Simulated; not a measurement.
Input file:

```yaml
crystal:
  lattice:
    - [0.0, 4.2547216813, 4.2547216813]
    - [4.2547216813, 0.0, 4.2547216813]
    - [4.2547216813, 4.2547216813, 0.0]
  atoms:
    - { symbol: Rb, position: [0.0, 0.0, 0.0] }
    - { symbol: Rb, position: [0.75, 0.75, 0.75] }
    - { symbol: Rb, position: [0.25, 0.25, 0.25] }
    - { symbol: Sb, position: [0.5, 0.5, 0.5] }
basis:
  ecutwfc: 420
kpoints:
  mp_grid: { grid: [8, 8, 8] }
hamiltonian:
  xc: pbe
scf:
  occupations: { method: gaussian, width: 0.05 }
output:
  forces: true
  stress: true
  eigenvalues: true
  populations: true
```

It can be run as
```bash
dft run input.yaml --threads 1 --pin off --backend cpu --events-out ev --progress --plain --runs-dir out  # memory cap (--max-ram) not shown
```

Method: DFT PBE, scalar-relativistic, plane waves, PAW.

From the run's log, abridged:

```
Pseudopotentials: kind: paw
Pseudopotential: Rb, paw, valence charge 9, recommended cutoff 420 eV (normal)
Pseudopotential: Sb, paw, valence charge 15, recommended cutoff 420 eV (normal)
Functional definition: PBE
Crystal: 4 atoms, lattice volume = 154.044 Å³
Basis set: ecut = 420 eV, 2975 PW (Γ), exchange–correlation on 90×90×90 points (8 copies of the dense FFT grid, shifted against one another)
Bands: 26, of which v1, the nominal top of the filled ones, is band 21 counted from 1 (20 counted from 0)
Symmetry: 48 space group operations
Space group: Fm-3m (ITA 225), of the structure as read, at distance tolerance 5.4e-5 Å
k-points: 29 of 512
Initial density: superposition of atomic densities (neutral atoms: chi_scale 0, normalization atom), corrected by the library's trained network
Initial wavefunctions: pseudopotential atomic-orbital guess
Functional: x = pbe(κ = 0.804, μ = 0.21951497), c = pbe(β = 0.06672455)
SCF iter   1: F=—  HF=-16287.696762 eV  |F-HF|=—  |Δ(HF+E_count)|=         —  Δρ=8.44e-4  dr2=2.08e-3  ethr=1.77e-3  ⟨swp⟩=8.4  Hψ=3766  notcnv=0
SCF iter   2: F=—  HF=-16287.696487 eV  |F-HF|=—  |Δ(HF+E_count)|=   2.75e-4  Δρ=4.79e-4  dr2=6.57e-4  ethr=4.95e-6  ⟨swp⟩=3.6  Hψ=1945  notcnv=0  defer=4
SCF iter   3: F=—  HF=-16287.696350 eV  |F-HF|=—  |Δ(HF+E_count)|=   1.37e-4  Δρ=1.84e-4  dr2=9.26e-5  ethr=1.56e-6  ⟨swp⟩=2.0  Hψ=1102  notcnv=0  defer=7
SCF iter   4: F=—  HF=-16287.696399 eV  |F-HF|=—  |Δ(HF+E_count)|=   4.90e-5  Δρ=7.40e-5  dr2=1.03e-5  ethr=2.21e-7  ⟨swp⟩=2.0  Hψ=1247  notcnv=0  defer=7
SCF iter   5: F=—  HF=-16287.696398 eV  |F-HF|=—  |Δ(HF+E_count)|=   8.73e-7  Δρ=1.35e-5  dr2=2.85e-7  ethr=2.45e-8  ⟨swp⟩=3.0  Hψ=1346  notcnv=0  defer=7
SCF iter   6: F=-16287.696398 eV  HF=-16287.696398 eV  |F-HF|=8.39e-9  |Δ(HF+E_count)|=   1.21e-7  Δρ=3.67e-6  dr2=1.85e-8  ethr=2.38e-10  ⟨swp⟩=10.7  Hψ=4027  notcnv=0
SCF 1 converged in 6 iterations: F = -16287.696398 eV  dr2 = 1.85e-8
SCF converged after 6 iterations
Free energy (F): -16287.696398 eV
Harris-Foulkes:  -16287.696398 eV  (|F-HF|=8.39e-9)
Internal energy: -16287.696398 eV  (E = F + TS)
E sigma→0 (E₀):  -16287.696398 eV
Fermi energy:    6.558657 eV
--- Per-component energies (eV) ---
  E_band       = -409.791124
  E_kinetic    = 787.988247
  E_local      = -3428.810298  (includes V_loc(G=0)·N_el)
  E_nonlocal   = 883.343600
  E_hartree    = 1232.622860
  E_xc         = -531.960648
  E_vxc        = -509.508343  (∫ρ·V_xc dr)
  E_paw        = -12430.843529  (= ΣΔE_a)
  E_vpaw       = -608.054985  (= ΣTr[D̂ρ^β])
  E_aug_tail   = -0.000004  (compensation charges beyond the density's cutoff)
  E_ewald      = -2800.036625
  E_smearing   =  0.000000  (= −TS)
--- Forces (eV/Å), atoms counted from 1 ---
  atom   1  Rb     0.00000000     0.00000000     0.00000000
  atom   2  Rb     0.00000000     0.00000000     0.00000000
  atom   3  Rb     0.00000000     0.00000000     0.00000000
  atom   4  Sb     0.00000000     0.00000000     0.00000000
--- Stress (GPa, compression-positive) ---
        2.426396       0.000000       0.000000
        0.000000       2.426396       0.000000
        0.000000       0.000000       2.426396
  P = ⅓ Tr σ = 2.4264 GPa (24.264 kbar)
--- Band table (eV; the first three rows and the last of 29) ---
  k-point 0: bands = ["-22.3171", "-21.2963", "-21.2639", "-20.7484", "-20.7484", "-20.7484", "-20.7432", "-20.7432", "-6.4931", "-6.4931", "-6.4931", "-5.5650", "-5.5650", "-5.5650", "-5.2896", "-5.2896", "-5.2896", "-1.2107", "5.8411", "5.8411", "5.8411", "6.9943", "8.1991", "8.1991", "10.0054", "10.0054"]
  k-point 1: bands = ["-22.3162", "-21.2958", "-21.2656", "-20.7484", "-20.7484", "-20.7481", "-20.7432", "-20.7432", "-6.4994", "-6.4994", "-6.4990", "-5.5530", "-5.5530", "-5.5406", "-5.3217", "-5.2955", "-5.2955", "-1.1669", "5.5387", "5.8237", "5.8237", "7.5153", "8.3659", "8.3659", "9.7637", "9.9810"]
  k-point 2: bands = ["-22.3141", "-21.2939", "-21.2705", "-20.7484", "-20.7484", "-20.7475", "-20.7432", "-20.7432", "-6.5141", "-6.5141", "-6.5111", "-5.5231", "-5.5231", "-5.4871", "-5.3925", "-5.3114", "-5.3114", "-1.0685", "5.1969", "5.7938", "5.7938", "8.3648", "8.8049", "8.8049", "9.4491", "9.9397"]
  k-point 28: bands = ["-22.3092", "-21.2856", "-21.2856", "-20.7483", "-20.7472", "-20.7472", "-20.7432", "-20.7431", "-6.6046", "-6.5162", "-6.5162", "-5.6276", "-5.4783", "-5.3787", "-5.3787", "-5.3152", "-5.3118", "-0.9095", "5.4595", "5.4595", "5.9156", "7.9846", "9.0947", "9.0947", "9.9933", "10.4131"]
--- Löwdin populations: 4 sites ---
  site symbol q [e]
     0     Rb      8.3233
     1     Rb      8.4233
     2     Rb      8.4233
     3     Sb     16.5320
  spilling = 0.007098 (of n_electrons = 42.000000)
```

The calculation finished and met its thresholds.

Timing: the PBE single point behind this (4 atoms in its input) took 8.7 s of wall time on one thread (processor not recorded). The program was a development build.
